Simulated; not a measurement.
## Stress against strain in NaHF2

```xyz
4
Lattice="1.7284 0.9979 4.6389 -1.7284 0.9979 4.6389 0.0000 -1.9958 4.6389" Properties=species:S:1:pos:R:3 pbc="T T T"
Na    0.0000    0.0000    0.0000
H     0.0000    0.0000    6.9583
F     0.0000    0.0000    5.7058
F     0.0000    0.0000    8.2108
```

Atom numbers follow the list: Na1, H2, F3, F4.

The cell comes from COD entry 1010284, which wasn't checked; take it as a given geometry. It is an old determination, and later ones may differ.

The calculation used DFT, LDA, all-electron LAPW, scalar-relativistic.

Settings: a Γ-centred 10×10×10 k mesh, Fermi–Dirac smearing of 0.02 eV, basis error target 1 meV/atom, no spin polarisation.

The strain is applied along the Cartesian axes of the cell as listed (γ is the engineering shear, twice εxy = εyz = εzx). Fractional coordinates are held (clamped ions).

σ is the change of stress from the unstrained cell, whose pressure is -6.98 GPa (positive in compression); in σ tension is positive, so slopes are stress–strain coefficients at that pressure.

Only quantities that a quadratic follows smoothly over the whole series are listed; rougher ones are left out.

```
      γ  σxy (GPa)  σyz (GPa)
-0.0200      -0.17      -0.56
 0.0000       0.00       0.00
 0.0100       0.09       0.28
 0.0200       0.18       0.55
```

Q: Fit the series and read off the stiffness at zero strain.

A: Least-squares fits y = p0 + p1 x + p2 x² to the rows give σxy (GPa): p1 = 8.76, p2 = 11; σyz (GPa): p1 = 27.8, p2 = -16.

Q: One run, at γ = -0.0100, is withheld. Predict its row.

A: The fits give -0.09, -0.28; the run gave -0.09, -0.28.

Cost: 5 timed runs behind this (inputs of 4 atoms) took 1.8 to 3.7 min of wall time each (median 3.6 min), on one thread of Arm Neoverse V1 or Arm Neoverse V2. Launch command: `dft run input.yaml --threads 1 --pin off --max-ram 4096MiB --backend cpu --events-out ev --progress --plain --runs-dir out`. The hosts were shared with other jobs. The program was a development build.
